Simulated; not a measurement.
# LDA, PBE, PBEsol and r²SCAN on Tm

```yaml
crystal:
  lattice:
    - [-1.97055, 1.97055, 1.97055]
    - [1.97055, -1.97055, 1.97055]
    - [1.97055, 1.97055, -1.97055]
  atoms:
    - { symbol: Tm, position: [0.00000, 0.00000, 0.00000] }
```

The cell is the one relaxed in the Materials Project (mp-10661), not relaxed further here; entries there can be hypothetical.

Spin polarisation is left out, and whether a magnetic state lies lower isn't shown here. Semilocal functionals without U also describe localised f shells poorly.

No spin–orbit coupling, which matters for the heavy atoms here.

One fixed cell is solved with several functionals by full-potential LAPW, scalar-relativistically. A positive pressure means that the functional wants a larger cell.

The runs use a Γ-centred 12×12×12 k mesh, Fermi–Dirac smearing of 0.08 eV, basis error target 0.5 meV/atom, no spin polarisation.

**Question.** One of the runs gave P (GPa) = -1.50, lowest level at Γ above −25 eV, from the valence-band top or, without a gap, the Fermi level (eV) = -22.76. Which setting was it?
A. LDA
B. PBE
C. r²SCAN
D. PBEsol

**Answer.** A. The full set:
```json
{"setting": "r²SCAN", "P (GPa)": "2.28", "lowest level at Γ above −25 eV, from the valence-band top or, without a gap, the Fermi level (eV)": "-23.84"}
{"setting": "LDA", "P (GPa)": "-1.50", "lowest level at Γ above −25 eV, from the valence-band top or, without a gap, the Fermi level (eV)": "-22.76"}
{"setting": "PBEsol", "P (GPa)": "0.61", "lowest level at Γ above −25 eV, from the valence-band top or, without a gap, the Fermi level (eV)": "-22.78"}
{"setting": "PBE", "P (GPa)": "2.91", "lowest level at Γ above −25 eV, from the valence-band top or, without a gap, the Fermi level (eV)": "-22.81"}
```

Time and hardware: 4 timed runs behind this needed 11 to 22 s of wall time each, on one thread (processor not recorded). The program was a development build.
